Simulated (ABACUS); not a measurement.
# Ac (Fm-3m) in ABACUS: equation of state, part 2 of 2

ABACUS 3.10.1. The steps go on from the part before.

### 4 Equation of state, PBE, 37.45 Å³/atom

Input file INPUT:

```
INPUT_PARAMETERS
suffix              Ac
calculation         scf
basis_type          pw
pseudo_dir          ./
symmetry            1
dft_functional      pbe
ecutwfc             63
pseudo_rcut         10
nspin               1
nbands              15
ks_solver           dav
smearing_method     fd
smearing_sigma      0.00367493
scf_thr             1e-08
scf_nmax            100
mixing_type         broyden
mixing_beta         0.7
cal_force           1
cal_stress          1
kpar                4
```

Input file STRU:

```
ATOMIC_SPECIES
Ac 227.0277 Ac.upf

LATTICE_CONSTANT
1.8897261246

LATTICE_VECTORS
0.0000000000 2.6555000000 2.6555000000
2.6555000000 0.0000000000 2.6555000000
2.6555000000 2.6555000000 0.0000000000

ATOMIC_POSITIONS
Direct

Ac
0.0
1
0.0000000000 0.0000000000 0.0000000000 1 1 1
```

Input file KPT:

```
K_POINTS
0
Gamma
9 9 9 0 0 0
```

Potentials or basis: PseudoDojo NC SR 0.4.1 PBE standard, unnamed-code NC actinides, plane waves.

Started as:

```bash
$ OMP_NUM_THREADS=1 mpirun -np 4 abacus > log
```

running log:

```text
[... set-up lines left out ...]
 PW ALGORITHM --------------- ION=   1  ELEC=   1--------------------------------
 Notice: Threshold on eigenvalues was too large.
 hsover_error=0.21 > DRHO=0.00609209
 Origin diag ethr = 0.01
 New diag ethr = 2.901e-05

 Density error is 0.00552612774196
                          Error Threshold = 2.90099685122e-05
----------------------------------------------------------
     Energy           Rydberg                 eV
----------------------------------------------------------
 E_KohnSham     -310.6624877483      -4226.7799882327
 E_Harris       -311.6787797310      -4240.6073500282
 E_Fermi        1.1857614190         16.1331117663
----------------------------------------------------------

 PW ALGORITHM --------------- ION=   1  ELEC=   2--------------------------------

 Density error is 9.72499517408e-05
                          Error Threshold = 2.63148940093e-05
----------------------------------------------------------
     Energy           Rydberg                 eV
----------------------------------------------------------
 E_KohnSham     -310.6633817687      -4226.7921520036
 E_Harris       -310.7284210703      -4227.6770570998
 E_Fermi        1.1820271627         16.0823046032
----------------------------------------------------------

 PW ALGORITHM --------------- ION=   1  ELEC=   3--------------------------------

 Density error is 8.9652689434e-06
                          Error Threshold = 4.6309500829e-07
----------------------------------------------------------
     Energy           Rydberg                 eV
----------------------------------------------------------
 E_KohnSham     -310.6634093087      -4226.7925267039
 E_Harris       -310.6579236650      -4226.7178906935
 E_Fermi        1.1816206909         16.0767742706
----------------------------------------------------------

 PW ALGORITHM --------------- ION=   1  ELEC=   4--------------------------------

 Density error is 3.34202392436e-07
                          Error Threshold = 4.26917568733e-08
----------------------------------------------------------
     Energy           Rydberg                 eV
----------------------------------------------------------
 E_KohnSham     -310.6634104370      -4226.7925420558
 E_Harris       -310.6692157036      -4226.8715267601
 E_Fermi        1.1815739202         16.0761379231
----------------------------------------------------------

 PW ALGORITHM --------------- ION=   1  ELEC=   5--------------------------------

 Density error is 4.27363658806e-08
                          Error Threshold = 1.59143996398e-09
----------------------------------------------------------
     Energy           Rydberg                 eV
----------------------------------------------------------
 E_KohnSham     -310.6634104879      -4226.7925427483
 E_Harris       -310.6648370020      -4226.8119514687
 E_Fermi        1.1815678280         16.0760550347
----------------------------------------------------------

 PW ALGORITHM --------------- ION=   1  ELEC=   6--------------------------------

 Density error is 3.40926853255e-09
                          Error Threshold = 2.03506504193e-10
----------------------------------------------------------
     Energy           Rydberg                 eV
----------------------------------------------------------
 E_KohnSham     -310.6634104968      -4226.7925428689
 E_KS(sigma->0) -310.6629335140      -4226.7860531851
 E_Harris       -310.6630014550      -4226.7869775701
 E_band         -41.9010379166       -570.0928677795
 E_one_elec     -144.2126534318      -1962.1138103711
 E_Hartree      68.6061917289        933.4351255939
 E_xc           -33.5955927323       -457.0914888468
 E_Ewald        -201.4604020961      -2741.0093898774
 E_entropy(-TS) -0.0009539656        -0.0129793676
 E_descf        0.0000000000         0.0000000000
 E_exx          0.0000000000         0.0000000000
 E_Fermi        1.1815681600         16.0760595507
----------------------------------------------------------

 charge density convergence is achieved
 final etot is -4226.7925429 eV
 EFERMI = 16.076059551 eV

 STATE ENERGY(eV) AND OCCUPATIONS    NSPIN == 1
 1/9 kpoint (Cartesian) = 0.0000 0.0000 0.0000 (2109 pws)
       1       -58.2771     0.00274348
       2       -58.2771     0.00274348
       3       -58.2725     0.00274348
       4       -58.2725     0.00274348
       5       -58.2725     0.00274348
       6       -19.2449     0.00274348
       7        1.99407     0.00274348
       8        1.99407     0.00274348
       9        1.99407     0.00274348
      10        11.7965     0.00274348
      11        17.7660    5.74497e-18
      12        17.7660    5.74497e-18
      13        17.7660    5.74497e-18
      14        20.9232    2.17178e-45
      15        20.9232    2.17178e-45

 2/9 kpoint (Cartesian) = 0.020921 0.020921 0.020921 (2118 pws)
       1       -58.2771      0.0219479
       2       -58.2771      0.0219479
       3       -58.2725      0.0219479
       4       -58.2724      0.0219479
       5       -58.2724      0.0219479
       6       -19.2223      0.0219479
       7        1.67682      0.0219479
       8        1.95983      0.0219479
       9        1.95983      0.0219479
      10        12.2890      0.0219479
      11        17.0042    1.90374e-10
      12        17.8952    3.46894e-18
      13        17.8952    3.46894e-18
      14        19.3652    5.91351e-31
      15        19.7205    4.85166e-34

 3/9 kpoint (Cartesian) = 0.041842 0.041842 0.041842 (2115 pws)
       1       -58.2771      0.0219479
       2       -58.2771      0.0219479
       3       -58.2723      0.0219479
       4       -58.2722      0.0219479
       5       -58.2722      0.0219479
       6       -19.1643      0.0219479
       7       0.970010      0.0219479
       8        1.87475      0.0219479
       9        1.87475      0.0219479
      10        13.2767      0.0219479
      11        16.6706    1.50519e-07
      12        17.9934    4.87433e-19
      13        17.9934    4.87433e-19
      14        19.4767    6.36673e-32
      15        19.4767    6.36673e-32

 4/9 kpoint (Cartesian) = 0.062763 0.062763 0.062763 (2138 pws)
       1       -58.2770      0.0219479
       2       -58.2770      0.0219479
       3       -58.2722      0.0219479
       4       -58.2720      0.0219479
       5       -58.2720      0.0219479
       6       -19.0971      0.0219479
       7       0.281222      0.0219479
       8        1.78070      0.0219479
       9        1.78070      0.0219479
      10        13.7227      0.0219479
      11        17.5958    1.38383e-15
      12        17.7306    9.34634e-17
      13        17.7306    9.34634e-17
      14        18.8533    1.65415e-26
      15        19.9222    8.60313e-36

 5/9 kpoint (Cartesian) = 0.083684 0.083684 0.083684 (2117 pws)
       1       -58.2770      0.0219479
       2       -58.2770      0.0219479
       3       -58.2722      0.0219479
       4       -58.2719      0.0219479
       5       -58.2719      0.0219479
       6       -19.0525      0.0219479
       7      -0.122533      0.0219479
       8        1.72077      0.0219479
       9        1.72077      0.0219479
      10        13.7081      0.0219479
      11        17.5012    9.17907e-15
      12        17.5012    9.17907e-15
      13        18.3123    8.27521e-22
      14        19.3234    1.36558e-30
      15        20.3821    8.69554e-40

 6/9 kpoint (Cartesian) = 0.0000 0.0000 0.041842 (2133 pws)
       1       -58.2771      0.0164609
       2       -58.2770      0.0164609
       3       -58.2725      0.0164609
       4       -58.2724      0.0164609
       5       -58.2724      0.0164609
       6       -19.2147      0.0164609
       7        1.68147      0.0164609
       8        1.89380      0.0164609
       9        1.89380      0.0164609
      10        12.4630      0.0164609
      11        16.6932    7.17667e-08
      12        18.0591    9.81765e-20
      13        18.0591    9.81765e-20
      14        18.8555    1.18780e-26
      15        19.6112    3.24108e-33

[... levels at 3 further k points ...]

------------------------------------------------------------------------------------------
 TOTAL-FORCE (eV/Angstrom)
------------------------------------------------------------------------------------------
                       Ac1         0.0000000000         0.0000000000         0.0000000000
------------------------------------------------------------------------------------------

----------------------------------------------------------------
 TOTAL-STRESS (KBAR)
----------------------------------------------------------------
        62.7806400990         0.0000000000        -0.0000000000
         0.0000000000        62.7806400990        -0.0000000000
         0.0000000000        -0.0000000000        62.7806400990
----------------------------------------------------------------
 TOTAL-PRESSURE: 62.780640 KBAR

 --------------------------------------------
 !FINAL_ETOT_IS -4226.7925428688886313 eV
 --------------------------------------------
```

It took 9.2 s on 4 MPI ranks of Intel Xeon Platinum 8488C (Sapphire Rapids), shared host; peak memory 0.28 GiB.

Results:

```
Free energy            : -4226.7925 eV
Pressure               : 6.3 GPa
Band gap on the k mesh : none (metal or under the smearing width)
```

Caveat: spin-orbit coupling is left out, which moves the levels of the heavy elements.

### 5 Equation of state, PBE, 38.20 Å³/atom (volume scaled by 1.02)

INPUT is that of step 4.

Input file STRU:

```
ATOMIC_SPECIES
Ac 227.0277 Ac.upf

LATTICE_CONSTANT
1.8897261246

LATTICE_VECTORS
0.0000000000 2.6730866052 2.6730866052
2.6730866052 0.0000000000 2.6730866052
2.6730866052 2.6730866052 0.0000000000

ATOMIC_POSITIONS
Direct

Ac
0.0
1
0.0000000000 0.0000000000 0.0000000000 1 1 1
```

KPT is that of step 4.

Started as:

```bash
$ OMP_NUM_THREADS=1 mpirun -np 4 abacus > log
```

Run time: 11 s. Hardware: 4 MPI ranks of Intel Xeon Platinum 8488C (Sapphire Rapids), shared host; peak memory 0.32 GiB.

It converged, with:

```
Free energy            : -4226.8200 eV
Pressure               : 5.5 GPa
Band gap on the k mesh : none (metal or under the smearing width)
```

Caveat: spin-orbit coupling is left out, which moves the levels of the heavy elements.

### 6 Equation of state, PBE, 38.95 Å³/atom (volume scaled by 1.04)

INPUT is that of step 5.

Input file STRU:

```
ATOMIC_SPECIES
Ac 227.0277 Ac.upf

LATTICE_CONSTANT
1.8897261246

LATTICE_VECTORS
0.0000000000 2.6904447968 2.6904447968
2.6904447968 0.0000000000 2.6904447968
2.6904447968 2.6904447968 0.0000000000

ATOMIC_POSITIONS
Direct

Ac
0.0
1
0.0000000000 0.0000000000 0.0000000000 1 1 1
```

KPT is that of step 5.

Potentials or basis: PseudoDojo NC SR 0.4.1 PBE standard, unnamed-code NC actinides, plane waves.

Started as:

```bash
$ OMP_NUM_THREADS=1 mpirun -np 4 abacus > log
```

Wall time 9.9 s (4 MPI ranks of Intel Xeon Platinum 8488C (Sapphire Rapids), shared host); peak memory 0.32 GiB.

Results (log left out):

```
Free energy            : -4226.8438 eV
Pressure               : 4.8 GPa
Band gap on the k mesh : none (metal or under the smearing width)
```

Caveat: spin-orbit coupling is left out, which moves the levels of the heavy elements.

### 7 Equation of state, PBE, 39.70 Å³/atom (volume scaled by 1.06)

INPUT is that of step 6.

Input file STRU:

```
ATOMIC_SPECIES
Ac 227.0277 Ac.upf

LATTICE_CONSTANT
1.8897261246

LATTICE_VECTORS
0.0000000000 2.7075818499 2.7075818499
2.7075818499 0.0000000000 2.7075818499
2.7075818499 2.7075818499 0.0000000000

ATOMIC_POSITIONS
Direct

Ac
0.0
1
0.0000000000 0.0000000000 0.0000000000 1 1 1
```

KPT is that of step 6.

Started as:

```bash
$ OMP_NUM_THREADS=1 mpirun -np 4 abacus > log
```

It took 11 s on 4 MPI ranks of Intel Xeon Platinum 8488C (Sapphire Rapids), shared host; peak memory 0.32 GiB.

Results (log left out):

```
Free energy            : -4226.8645 eV
Pressure               : 4.1 GPa
Band gap on the k mesh : none (metal or under the smearing width)
```

Caveat: spin-orbit coupling is left out, which moves the levels of the heavy elements.

### 8 Equation of state, PBE

Potentials or basis: PseudoDojo NC SR 0.4.1 PBE standard, unnamed-code NC actinides, plane waves.

No new run: the results of the series are fitted here.

Results:

```yaml
Equilibrium_volume: outside the volumes run
```

Energy against volume, from the lowest point:
```
volume (Å³/atom)  energy (meV/atom)
          35.953             138.56
          36.702             103.18
          37.451              71.94
          38.201              44.54
          38.950              20.65
          39.699               0.00
```

Caveat: spin-orbit coupling is left out, which moves the levels of the heavy elements.
